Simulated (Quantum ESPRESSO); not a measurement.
Here is a Quantum ESPRESSO 7.5 calculation.

pw.in

```
&CONTROL
  calculation = 'scf'
  prefix = 'pwscf'
  outdir = './tmp'
  pseudo_dir = './pseudo'
  tprnfor = .true.
  tstress = .true.
  disk_io = 'nowf'
/
&SYSTEM
  ibrav = 0
  nat = 3
  ntyp = 3
  ecutwfc = 56
  ecutrho = 448
  nbnd = 19
  occupations = 'smearing'
  smearing = 'fd'
  degauss = 0.00367493
/
&ELECTRONS
  conv_thr = 6d-10
  electron_maxstep = 120
  mixing_beta = 0.5
/
ATOMIC_SPECIES
Ta   180.9479 ta_pbesol_v1.uspp.F.UPF
Se    78.9710 se_pbesol_v1.uspp.F.UPF
S     32.0600 s_pbesol_v1.4.uspp.F.UPF
CELL_PARAMETERS angstrom
   3.4333277683    0.0000000000    0.0000000000
  -1.7166638842    2.9733490669    0.0000000000
   0.0000000000    0.0000000000    6.3999500000
ATOMIC_POSITIONS crystal
Ta     0.0231780000    0.0158180000    0.0108960000
Se     0.6601380000    0.3341010000    0.7466250000
S      0.3371110000    0.6754770000    0.2485320000
K_POINTS automatic
9 9 4 0 0 0
```

Potentials or basis: GBRV 1.5 PBEsol.

Command:

```sh
$ OMP_NUM_THREADS=1 mpirun -n 2 pw.x -nk 2 -in pw.in > pw.out
```

Problem. What does it give for the band gap on the k mesh?

Solution. None (metal or under the smearing width).

Problem. Predict the pressure.

Solution. -4.3 GPa.

Forces on the atoms (eV/Å):
```
Ta  -0.440 -0.215  0.374
Se   0.293  0.190  0.202
S    0.147  0.025 -0.575
```

Spin-orbit coupling is left out, which matters for the levels of Ta.

Run time: the PBEsol single point behind this (3 atoms in its input) needed 88 s (wall time) on 2 MPI ranks of Arm Neoverse V2. The host was shared with other jobs.
